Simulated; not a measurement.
A generator proposed this cell of SnCl₂.

```
Sn Cl
1.0
     4.57007    0.00000    0.00000
     0.00000    4.57007    0.00000
     0.00000    0.00000    4.32319
Sn Cl
1 2
Direct
  0.00000 0.00000 0.00000
  0.50000 0.50000 0.25517
  0.50000 0.50000 0.74483
```

Level of theory: DFT PBE, scalar-relativistic, plane waves, PAW. Settings: cutoff 420 eV, Γ-centred mesh 4×4×4 on the computed 3-atom cell, Gaussian smearing of 0.10 eV; no spin polarisation.

The zero of energy is the elements' standard structures at the same level (Cl₂ as a molecule); no fitted shifts are applied. The references include grey tin.

Problem. How far from equilibrium is it?

Solution. The pressure is 4.8 GPa (the mean over three directions, positive in compression), the largest force is 0.75 eV/Å, and the energy is +0.50 eV/atom against the elements. The shortest distance is 2.12 Å.

Problem. Is it a good guess?

Solution. A poor one: relaxing gains about 1.4 eV/atom in 29 ionic steps and ends at −0.868 eV/atom on the finer mesh. The symmetry stays P4/mmm (No. 123). The volume per atom grows by 10.1 %, from 30.1 to 33.1 Å³. The shortest distance goes from 2.12 Å (Cl–Cl) to 3.03 Å (Sn–Cl). The ratio c/a of the conventional cell changes by a factor of 2.22. Conventional cell: a = 3.616 Å, c = 7.604 Å. Sn is surrounded by 8 Cl at 3.03 Å and 4 Sn at 3.62 Å; around Cl lie 4 Sn at 3.03 Å, 1 Cl at 3.25 Å and 4 Cl at 3.62 Å.

The last run used a 6×6×4 mesh (in the run's order of axes) for its 3-atom cell and Gaussian smearing of 0.02 eV. Weakly bound directions are ill-defined at this level, which has no dispersion term. The relaxation can't lower the symmetry of the start, and the grade says only how near the guess is to its own end. Symmetry constrained the relaxation, so the result can be a saddle point. Another cell of SnCl2 relaxed alike, in Pnma (a cell as deposited in COD), lies 178 meV/atom lower, so this cell isn't the stable form at this level.

Wall-clock times, where recorded: PBE single point (3 atoms), 1.5 s; PBE cell relaxation (4 runs, 3 to 12 atoms), 7 to 74 s each. They ran on one thread of Intel Xeon Platinum 8488C (Sapphire Rapids). Launch command: `dft run input.yaml --threads 1 --pin off --max-ram 2560MiB --backend cpu --events-out ev --progress --plain --runs-dir out`. This isn't a like-for-like benchmark. The hosts were shared, so the times are rough. The program was a development build.
